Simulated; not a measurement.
BaFeO3:

```
Ba Fe O
1.0
     4.02000    0.00000    0.00000
     0.00000    4.02000    0.00000
     0.00000    0.00000    4.02000
Ba Fe O
1 1 3
Cartesian
  0.0000 0.0000 0.0000
  2.0100 2.0100 2.0100
  2.0100 0.0000 2.0100
  0.0000 2.0100 2.0100
  2.0100 2.0100 0.0000
```

Base run:

```yaml
Program: an electronic-structure code
Functional: PBEsol
Potentials_or_basis: all-electron LAPW, scalar-relativistic
Cutoff: 375 eV (chosen from the basis error)
Basis_error_allowed: 0.002 eV/atom
k_mesh: 7 × 7 × 7
Occupations: fermi-dirac, width 0.05 eV
Spin: collinear spin, ferromagnetic start
Starting_moments: "[0.0, 3.0, 0.0, 0.0, 0.0] μB"
```

Its results: pressure -12.3 GPa; net moment 3.86 μB per cell; site moments Ba +0.01; Fe +3.15; O +0.18 μB.

**Question.** The run is repeated on the same cell with these changes: functional from PBEsol to LDA. What comes out?

**Answer.** Pressure -17.2 GPa; net moment 3.83 μB per cell; site moments Ba +0.01; Fe +3.07; O +0.20 μB.

LDA binds more tightly than PBEsol, so the same cell stands under less pressure.

Caveats: a cell with one magnetic atom can't hold antiferromagnetic order, which such compounds often take.

Wall-clock times with 5 atoms in the input: LDA band structure, 18 s; PBEsol band structure, 18 s. They ran on 4 threads of AMD EPYC 7R43 (Zen 3). This isn't a like-for-like benchmark. The hosts were shared, so the times are rough. The program was a development build.
